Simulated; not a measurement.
**Ti2O: equation of state**

An exercise on one series of results from a longer session: the logs are not shown, and one member is left open.

Method: DFT PBEsol, scalar-relativistic.

## The starting structure

The structure is trigonal, space group P-3m1 (No. 164). The conventional cell has a = 2.919 Å, b = 2.919 Å, c = 4.713 Å, α = 90.00°, β = 90.00°, γ = 120.00°. Ti (site symmetry 3m) is surrounded by 3 O at 2.14 Å. O (site symmetry -3m) is surrounded by 6 Ti at 2.14 Å.

Coordinates:

```
CELL_PARAMETERS angstrom
2.91940 0.00000 0.00000
-1.45970 2.52827 0.00000
0.00000 0.00000 4.71300
ATOMIC_POSITIONS crystal
Ti 0.66667 0.33333 0.27874
Ti 0.33333 0.66667 0.72126
O 0.00000 0.00000 0.00000
```

The structure is an experimental refinement, used without relaxation.

Atoms are numbered in the order of the input: Ti1, Ti2, O3.

The first run:

The input, input.yaml:

```yaml
crystal:
  lattice:
    - [2.8598017499, 0.0, 0.0]
    - [-1.429900875, 2.4766609652, 0.0]
    - [0.0, 0.0, 4.6167893304]
  atoms:
    - { symbol: Ti, position: [0.6666666667, 0.3333333333, 0.27874] }
    - { symbol: Ti, position: [0.3333333333, 0.6666666667, 0.72126] }
    - { symbol: O, position: [0.0, 0.0, 0.0] }
kpoints:
  mp_grid: { grid: [13, 13, 7] }
  band_path:
    path:
      - [0.0, 0.0, 0.0]
      - [0.5, 0.0, 0.0]
      - [0.3333333333, 0.3333333333, 0.0]
      - [0.0, 0.0, 0.0]
      - [0.0, 0.0, 0.5]
      - [0.5, 0.0, 0.5]
      - [0.3333333333, 0.3333333333, 0.5]
      - [0.0, 0.0, 0.5]
      - [0.5, 0.0, 0.5]
    npoints: 5
scf:
  occupations: { method: fermi_dirac, width: 0.05 }
hamiltonian:
  xc: pbesol
  pseudopotentials: { kind: all_electron, lapw: { basis_error: 0.001 } }
output:
  forces: true
  stress: true
  eigenvalues: true
```

Launch:

```sh
$ dft run input.yaml --threads 1 --pin off --max-ram 4096MiB --backend cpu --events-out ev --progress --plain --runs-dir out
```

Among the steps run: Volume × 0.94, LAPW; Volume × 0.94, PAW; Volume × 0.94, crystal datasets; Volume × 0.98, LAPW; Volume × 0.98, PAW; Volume × 0.98, crystal datasets; Volume × 1.01, LAPW; Volume × 1.01, PAW; Volume × 1.01, crystal datasets; Volume × 1.04, LAPW; Volume × 1.04, PAW; Volume × 1.04, crystal datasets.

One of the session's tables, all rows but one given; the rest of the session is left out.

```
          method  volume (Å³/atom)  pressure (GPa)  largest force (eV/Å)
            LAPW            10.900           19.70                 1.357
            LAPW            11.364            9.02                 1.333
            LAPW            11.596            4.44                 1.316
            LAPW            11.712            2.33                 1.306
            LAPW            12.059           -3.41                 1.275
             PAW            10.900           19.70                 1.357
             PAW            11.364            9.02                 1.332
             PAW            11.596               ?                     ?
             PAW            11.712            2.32                 1.305
             PAW            12.059           -3.41                 1.272
crystal datasets            10.900           19.70                 1.357
crystal datasets            11.364            9.02                 1.333
crystal datasets            11.596            4.44                 1.316
crystal datasets            11.712            2.32                 1.306
crystal datasets            12.059           -3.41                 1.275
```

Q: Estimate the row for PAW, 11.596 from the others.

**Answer.** pressure (GPa): 4.44; largest force (eV/Å): 1.314.

Caveats from the session: Shape and positions are held, so a fully relaxed modulus can be lower. Warnings in the runs' records: crystal datasets made.

Time and hardware: 15 timed runs behind this (inputs of 3 atoms) needed 4.9 to 59 s of wall time each (median 27 s), on one thread of Arm Neoverse V2. The hosts were shared, so the times are rough. The program was a development build.
